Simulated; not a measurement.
# How far is PAW off for GdSi2Au2?

```yaml
crystal:
  lattice:
    - [-2.12150, 2.12150, 5.08235]
    - [2.12150, -2.12150, 5.08235]
    - [2.12150, 2.12150, -5.08235]
  atoms:
    - { symbol: Gd, position: [0.00000, 0.00000, 0.00000] }
    - { symbol: Si, position: [0.39000, 0.39000, 0.00000] }
    - { symbol: Si, position: [0.61000, 0.61000, 0.00000] }
    - { symbol: Au, position: [0.75000, 0.25000, 0.50000] }
    - { symbol: Au, position: [0.25000, 0.75000, 0.50000] }
```

Atoms are numbered in the order listed.

The cell is COD entry 1510414, as deposited and not checked against the literature; nothing was relaxed.

Where the f shell is localised, expect the real compound to differ from this run without U.

The magnetic state is the one reached from the start moments; no search over orders was made, so it needn't be the ground state.

Spin–orbit coupling is left out, though it moves levels of the heavy atoms by tenths of an eV or more.

Levels of theory: DFT, PBE, PAW with the program's default frozen-core files, scalar-relativistic; DFT, PBE, all-electron PAW with datasets made for the crystal, scalar-relativistic; DFT, PBE, all-electron LAPW, scalar-relativistic.

For PAW: a Γ-centred 8×8×10 k mesh, Fermi–Dirac smearing of 0.08 eV, cutoff 420 eV, spin-polarised from start moments Gd1 7 μB; this mesh doesn't keep the crystal's whole symmetry, which leaves small spurious terms. The crystal-made all-electron datasets (AE datasets) take a cutoff of 280 eV at this cell. LAPW targets a basis error of 1 meV/atom. The runs share mesh, smearing and spin set-up. Plane-wave (PAW) pressures include the program's estimate of the Pulay term.

Stress and pressure are positive in compression.

Levels count from the Fermi level.

```csv
quantity,PAW,AE datasets,LAPW
pressure (GPa),3.92,3.91,3.91
stress xx (GPa),3.26,3.25,3.25
stress zz (GPa),5.24,5.22,5.23
"force on Si2, z (eV/Å)",-0.626,-0.626,-0.626
moment of the cell (μB),6.910,6.909,6.909
highest filled spin-up level at N (eV),-1.650,-1.650,-1.650
lowest empty spin-up level at N (eV),0.366,0.366,0.366
highest filled spin-up level at Γ (eV),-1.163,-1.161,-1.161
lowest empty spin-up level at Γ (eV),0.394,0.392,0.392
highest filled spin-up level at S (eV),-0.907,-0.906,-0.906
lowest empty spin-up level at S (eV),1.200,1.203,1.203
```

PAW's pressure differs from the LAPW value by about 0.01 GPa or less.

Time and hardware: 3 timed runs behind this (inputs of 5 atoms) needed 55 s to 5.2 min of wall time each, on 2 threads (processor not recorded). The program was a development build.
